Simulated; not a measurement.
# FePt3: how the energy converges with the cutoff

FePt3, P1, a = 3.895 Å, b = 3.854 Å, c = 3.860 Å, α, β, γ = 88.8°, 89.9°, 90.2°. The program: PBE, PAW, cutoff varied, Γ-centred 8×8×8 mesh on 4 atoms, Gaussian smearing 0.10 eV; collinear spin, largest moment 3.2 μB. Single points at one geometry with displaced atoms, the cutoff alone changed; ΔE is the energy at zero smearing over the run at 600 eV. The runs up to 350 eV lie under the cutoff recommended for these PAW datasets.

```
cutoff (eV)  ΔE (meV/atom)
        200       11894.95
        250        1763.48
        300         192.10
        350          14.18
        420              ?
```

Problem. Assume ΔE falls exponentially with the cutoff, fit y = ln ΔE against x, the cutoff in eV, to the other rows, and predict the missing value.

Solution. y = 9.384, 7.475, 5.258, 2.652. Means x = 275.0, y = 6.1923; Σ(Δx)² = 12500, ΣΔxΔy = -560.3; the slope is their ratio. y = 18.52 − 0.04483 x, a factor of ten per 51 eV. At 420 eV this gives ΔE = 0.73 meV/atom. The run gave 2.62, a ratio of 0.28. Between neighbouring rows the decay runs from a factor of ten per 44 eV to one per 95 eV, so one exponential is only a rough guide. The fast fall gives way to a slow tail, so a fit to low cutoffs promises convergence too early.

Cost: 6 runs of about 5.4 core-minutes in all, on AMD EPYC 9R45 (Zen 5) (shared hosts).